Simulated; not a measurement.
InRh:

```
CELL_PARAMETERS angstrom
3.19600 0.00000 0.00000
0.00000 3.19600 0.00000
0.00000 0.00000 3.19600
ATOMIC_POSITIONS crystal
In 0.50000 0.50000 0.50000
Rh 0.00000 0.00000 0.00000
```

Base run:

```yaml
Program: an electronic-structure code
Functional: LDA
Potentials_or_basis: all-electron LAPW, scalar-relativistic
Cutoff: 263 eV (chosen from the basis error)
Basis_error_allowed: 0.001 eV/atom
k_mesh: 8 × 8 × 8
Occupations: fermi-dirac, width 0.05 eV
Spin: no spin polarisation
```

Its results: pressure -5.8 GPa.

Question: The run is repeated on the same cell with these changes: functional from LDA to PBEsol. What comes out?

Answer: Pressure -1.1 GPa.

PBEsol binds less tightly than LDA, so the same cell stands under more pressure.

Run times: of two timed runs behind this (inputs of 2 atoms), the shorter took 14 s of wall time and the longer 15 s, on one thread of Intel Xeon at 2.7 GHz. The hosts were shared with other jobs. The program was a development build.
